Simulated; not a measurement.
These are results of DFT PBE, scalar-relativistic, plane waves, PAW, not measurements. Cutoff 420 eV, Γ-centred meshes of about 0.25 Å⁻¹ or finer for metals and 0.3 Å⁻¹ for insulators (2π included), Gaussian smearing. No spin polarisation. Cell and atoms relax within the symmetry of the start, first on a coarse mesh.

One candidate of a structure search for CdF2 was built on the sites of a database cell of PbI2 (R-3m), with a guessed size:

```yaml
crystal:
  lattice:
    - [1.66006, 0.95844, 10.16948]
    - [-1.66006, 0.95844, 10.16948]
    - [0.00000, -1.91688, 10.16948]
  atoms:
    - { symbol: Cd, position: [0.00000, 0.00000, 0.00000] }
    - { symbol: Cd, position: [0.50000, 0.50000, 0.50000] }
    - { symbol: F, position: [0.12300, 0.12300, 0.12300] }
    - { symbol: F, position: [0.87700, 0.87700, 0.87700] }
    - { symbol: F, position: [0.28900, 0.28900, 0.28900] }
    - { symbol: F, position: [0.71100, 0.71100, 0.71100] }
```

Q: What does it relax into?

A: It goes from R-3m at 16.2 Å³/atom to R-3m at 15.6 Å³/atom. Conventional cell: a = 3.586 Å, c = 25.290 Å. Cd on its first site is surrounded by 6 F at 2.28 Å; Cd on its second site has 6 F at 2.29 Å; F on its first site has 3 Cd at 2.29 Å; F on its second site has 3 Cd at 2.28 Å.

```yaml
crystal:
  lattice:
    - [1.79277, 1.03506, 8.43008]
    - [-1.79277, 1.03506, 8.43008]
    - [0.00000, -2.07012, 8.43008]
  atoms:
    - { symbol: Cd, position: [0.00000, 0.00000, 0.00000] }
    - { symbol: Cd, position: [0.50000, 0.50000, 0.50000] }
    - { symbol: F, position: [0.12823, 0.12823, 0.12823] }
    - { symbol: F, position: [0.87177, 0.87177, 0.87177] }
    - { symbol: F, position: [0.29519, 0.29519, 0.29519] }
    - { symbol: F, position: [0.70481, 0.70481, 0.70481] }
```

Q: Compare it with the best structure found for CdF2 at this level.

A: It lies 60 meV/atom above the lowest cell, into which a cell as deposited in COD also relaxes. That cell is of the fluorite type. Space group Fm-3m (No. 225), cubic, a = 5.481 Å. Around Cd lie 8 F at 2.37 Å; F has 4 Cd at 2.37 Å and 6 F at 2.74 Å. Counting F atoms around Cd (those within 1.25 times the shortest such distance or 1.15 times the sum of covalent radii; the shortest distance is added where it is long for a bond), the guess's end has Cd 6 and the lowest cell has Cd 8 from 2.4 Å. The lowest cell has 13.7 Å³/atom and a gap of 2.92 eV on its mesh, against a gap of 3.07 eV for the guess's end. The guess's end came back after random moves of its atoms, so it may be a metastable form.

No dispersion correction is applied, so the spacing and binding between layers, chains or molecules are poorly described (R-3m), and this can change margins and order among such cells. Kohn–Sham gaps at this level usually fall short of measured ones. Forms with larger cells weren't tried and may lie lower. Some candidate types were left out of the draw beforehand, so a known form may be missing.

Run times: 5 of the runs behind this (PBE cell relaxation; inputs of 3 to 6 atoms) took 11 to 62 s of wall time each (median 12 s), on one thread of Intel Xeon at 2.5 GHz (Skylake/Cascade Lake). Launch command: `dft run input.yaml --threads 1 --pin off --max-ram 2560MiB --backend cpu --events-out ev --progress --plain --runs-dir out`. The hosts were shared, and the program was a development build.
